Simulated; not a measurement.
# LuF3 (P-3m1): other levels of theory at one geometry

One table from this session's results is given with a row withheld; the runs are named, their logs left out.

Program: an electronic-structure code. Level of theory: DFT at several levels, plane waves, PAW. These are calculated values, not measurements.

## The structure to begin with

The structure is trigonal, space group P-3m1 (No. 164). Conventional cell: a = 3.926 Å, b = 3.926 Å, c = 4.309 Å, α = 90.00°, β = 90.00°, γ = 120.00°. Around F (site symmetry 3m) lie 3 Lu at 2.31 Å. F (site symmetry -3m) has 2 Lu at 2.15 Å as nearest neighbours. Lu (site symmetry -3m) is surrounded by 8 F at 2.15 to 2.31 Å.

Coordinates:

```cif
data_structure
_symmetry_space_group_name_H-M 'P-3m1'
_symmetry_Int_Tables_number 164
_cell_length_a 3.9259
_cell_length_b 3.9259
_cell_length_c 4.3092
_cell_angle_alpha 90.000
_cell_angle_beta 90.000
_cell_angle_gamma 120.000
_cell_volume 57.52
loop_
_atom_site_label
_atom_site_type_symbol
_atom_site_symmetry_multiplicity
_atom_site_Wyckoff_symbol
_atom_site_fract_x
_atom_site_fract_y
_atom_site_fract_z
_atom_site_occupancy
F1 F 2 d 0.33333 0.66667 0.60474 1
F2 F 1 a 0.00000 0.00000 0.00000 1
Lu1 Lu 1 b 0.00000 0.00000 0.50000 1
```

An earlier run at PBE left this cell at 14.380 Å³/atom and 0.03 GPa (10×10×8 mesh), gap on the mesh 6.77 eV.

Levels to run: PBE+SOC; r²SCAN; PBEsol; LDA; HSE06. Hardware: 2 threads of Intel Xeon Platinum 8488C (Sapphire Rapids), shared host.

The first run:

input.yaml reads:

```yaml
crystal:
  lattice:
    - [3.92594526, 0.0, 0.0]
    - [-1.96297263, 3.3999683291, 0.0]
    - [0.0, 0.0, 4.3091812136]
  atoms:
    - { symbol: F, position: [0.3333333333, 0.6666666667, 0.6047354755] }
    - { symbol: F, position: [0.6666666667, 0.3333333333, 0.3952645245] }
    - { symbol: F, position: [0.0, 0.0, 0.0] }
    - { symbol: Lu, position: [0.0, 0.0, 0.5] }
basis:
  ecutwfc: 420
  ecutrho_ratio: 4
kpoints:
  mp_grid: { grid: [10, 10, 8] }
hamiltonian:
  xc: pbe
scf:
  occupations: { method: gaussian, width: 0.05 }
output:
  forces: true
  stress: true
  eigenvalues: true
  populations: true
  hubbard: { sites: [{ species: Lu, l: f }] }
  dos: { projected: true, de: 0.02 }
  write_density: true
  write_potential: true
  elf: true
  volumetric_format: npy
magnetization:
  noncollinear: true
  spin_orbit: true
```

Started as:

```
dft run input.yaml --threads 2 --pin off --max-ram 3072MiB --backend cpu --events-out ev --progress --plain --runs-dir out
```

Steps of the session up to this table: PBE+SOC; r²SCAN; PBEsol; LDA; HSE06.

One of the session's tables, all rows but one given; the rest of the session is left out.

```
  level  gap on the mesh (eV)  pressure (GPa)
    PBE                  6.77             0.0
    LDA                  6.42            -9.1
 PBEsol                     ?               ?
PBE+SOC                  6.44            -0.1
 r²SCAN                  7.27            -4.1
  HSE06                  9.25            -2.4
```

Q: Estimate the row for PBEsol from the others.

As computed: gap on the mesh (eV): 6.62; pressure (GPa): -4.4. In the column «gap on the mesh (eV)» it lies between PBE+SOC (6.44) and PBE (6.77).

The pressure runs from -9.1 GPa (LDA) to 0.0 GPa (PBE); a negative pressure means that level wants a smaller cell, a positive one a larger cell. The gap is widest with HSE06 (9.25 eV) and narrowest with LDA (6.42 eV). Total energies of different levels have different zeros and can't be compared.

Limits of these values: Warnings in the runs' records: stress exchange threshold loose, stress scf threshold loose.

Wall time of the runs with 4 atoms in the input: PBEsol single point, 3.8 s; LDA single point, 3.8 s; r2SCAN single point, 8.1 s; PBE single point, 23 s; PBE single point with spin-orbit coupling, 31 s; HSE06 single point, 36 s. They ran on 2 threads of Intel Xeon Platinum 8488C (Sapphire Rapids). This isn't a like-for-like benchmark. The machines were shared with other jobs. The program was a development build.
